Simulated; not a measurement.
Runs of the program on Ac. It takes space group Fm-3m (No. 225, cubic). Conventional cell: a = 5.311 Å, b = 5.311 Å, c = 5.311 Å, α = 90.00°, β = 90.00°, γ = 90.00°. Around Ac (site symmetry m-3m) lie 12 Ac at 3.76 Å.

| task | level | spin | smearing | points for each segment of the path | gap on the mesh (eV) | pressure (GPa) |
| --- | --- | --- | --- | --- | --- | --- |
| band structure | PBEsol | SOC, no magnetisation | fermi-dirac 0.05 eV | 14 | none | 3.9 |
| single point | PBE | off | gaussian 0.05 eV | - | none | (a) |
| band structure | PBEsol | off | fermi-dirac 0.05 eV | 14 | none | 3.8 |
| single point | RPBE | off | gaussian 0.02 eV | - | none | 7.4 |

Alike in all rows: potentials or basis built-in PAW earlier set; cell as given; k mesh 9 × 9 × 9; cutoff (eV) 590.

Fill in the values left out.

(a) 6.2.

Caveats: the PAW data sets come from PBE, with cores solved anew for the run's functional, which leaves a small shift of forces and pressure (some runs); spin-orbit coupling is left out, which moves the levels of the heavy elements (some runs).

A k mesh can miss the band edges, and rows without SOC leave out spin-orbit coupling on Ac.

A gap of «none» marks a metal or a gap under the smearing width.

Wall-clock times: RPBE single point, 1.5 s; PBE single point, 2 s; PBEsol band structure, 4.9 s; PBEsol band structure with spin-orbit coupling, 29 s. They ran on 2 threads of Arm Neoverse V1 or Intel Xeon Platinum 8375C (Ice Lake). Each time covers all that its run computed. The hosts were shared, and the program was a development build.
